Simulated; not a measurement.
LuAs: a sweep of one setting

```
Lu As
1.0
     0.00000    2.83819    2.83819
     2.83819    0.00000    2.83819
     2.83819    2.83819    0.00000
Lu As
1 1
Direct
  0.50000 0.50000 0.50000
  0.00000 0.00000 0.00000
```

Atoms are numbered in the order listed.

Structure from Materials Project entry mp-2017 (possibly hypothetical), not relaxed further.

No spin–orbit coupling, which matters for the heavy atoms here.

Level of theory: DFT, r2SCAN, PAW with the program's default frozen-core files, scalar-relativistic.

Settings: a Γ-centred 10×10×10 k mesh, Fermi–Dirac smearing of 0.08 eV, cutoff 500 eV, no spin polarisation; the PAW files were made with PBE, and the program remakes their frozen cores for this functional. One setting is then changed at a time.

P includes the program's estimate of the Pulay (finite-basis) term, listed apart; without it the pressure would be far more sensitive to the cutoff.

```json
{"PAW cutoff (eV)": "500 (base)", "free energy less the base's (meV/atom)": "0.0", "P (GPa)": "0.00", "Pulay term in P (GPa)": "0.03"}
{"PAW cutoff (eV)": "150", "free energy less the base's (meV/atom)": "33295", "P (GPa)": "32.69", "Pulay term in P (GPa)": "805.11"}
{"PAW cutoff (eV)": "250", "free energy less the base's (meV/atom)": "851", "P (GPa)": "0.51", "Pulay term in P (GPa)": "47.70"}
{"PAW cutoff (eV)": "300", "free energy less the base's (meV/atom)": "64.7", "P (GPa)": "0.18", "Pulay term in P (GPa)": "4.60"}
{"PAW cutoff (eV)": "350", "free energy less the base's (meV/atom)": "8.8", "P (GPa)": "0.04", "Pulay term in P (GPa)": "0.40"}
{"PAW cutoff (eV)": "600", "free energy less the base's (meV/atom)": "-0.9", "P (GPa)": "0.00", "Pulay term in P (GPa)": "0.01"}
```

Timing: 6 timed runs behind this (inputs of 2 atoms) took 5.1 to 21 s of wall time each (median 8.4 s), on one thread of Arm Neoverse V1 or Arm Neoverse V2. Launch command: `dft run input.yaml --threads 1 --pin off --max-ram 2048MiB --backend cpu --events-out ev --progress --plain --runs-dir out`. The hosts were shared, so the times are rough. The program was a development build.
